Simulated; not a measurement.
## CuI under changes of volume

One of the cells (28.515 Å³/atom); the others are scaled copies at fixed shape and fractional positions:

```
I Cu
1.0
     4.31000    0.00000    0.00000
    -2.15500    3.73257    0.00000
     0.00000    0.00000    7.09000
I Cu
2 2
Direct
  0.66667 0.33333 0.88500
  0.33333 0.66667 0.38500
  0.66667 0.33333 0.50000
  0.33333 0.66667 0.00000
```

Measurements of this composition are mostly on another form, of space group No. 216.

```yaml
Program: an electronic-structure code
Functional: PBEsol
Potentials_or_basis: all-electron LAPW, scalar-relativistic
Cutoff: 285 eV (chosen from the basis error)
Basis_error_allowed: 0.001 eV/atom
k_mesh: 7 × 7 × 4
Occupations: fermi-dirac, width 0.05 eV
Spin: no spin polarisation
```

```csv
volume (Å³/atom),energy over the lowest point (meV/atom),pressure (GPa),gap on the mesh (eV),largest force (eV/Å)
26.804,0.00,-0.9,1.16,0.199
27.374,4.76,-1.8,1.10,0.173
27.945,12.44,-2.5,1.04,0.148
28.515,22.66,-3.2,0.99,0.126
29.085,35.10,-3.8,0.95,0.105
29.655,49.47,-4.3,0.90,0.086
30.226,?,?,?,?
```

Problem. What does the run at 30.226 Å³/atom give?

Solution. Energy over the lowest point 65.49 meV/atom; pressure -4.7 GPa; gap on the mesh 0.86 eV; largest force 0.069 eV/Å.

Worked out: A Birch-Murnaghan fit of order 3 (a polynomial in V^(-2/3)) to the other rows has its minimum at 26.29 Å³/atom, just outside them, with B0 = V·E''(V) = 49 GPa and B' = 5.2 at fixed shape and positions, which overstates the stiffness. It gives 65.56 meV/atom at 30.226 Å³/atom, against the run's 65.49, and -dE/dV = -4.7 GPa, against -4.7. A straight line through the other rows of the gap, of slope -2.55 eV per unit of ln V (its deformation potential), extrapolates to 0.85 eV, against the run's 0.86.

Energies are extrapolated to zero smearing.

Caveats: spin-orbit coupling is left out, which moves the levels of the heavy elements.

Timing: 7 timed runs behind this (PBEsol single point; inputs of 4 atoms) needed 47 to 49 s of wall time each (median 47 s), on 2 threads of Arm Neoverse V1. Launch command: `dft run input.yaml --threads 2 --pin off --max-ram 8192MiB --backend cpu --events-out ev --progress --plain --runs-dir out`. The hosts were shared, and the program was a development build.
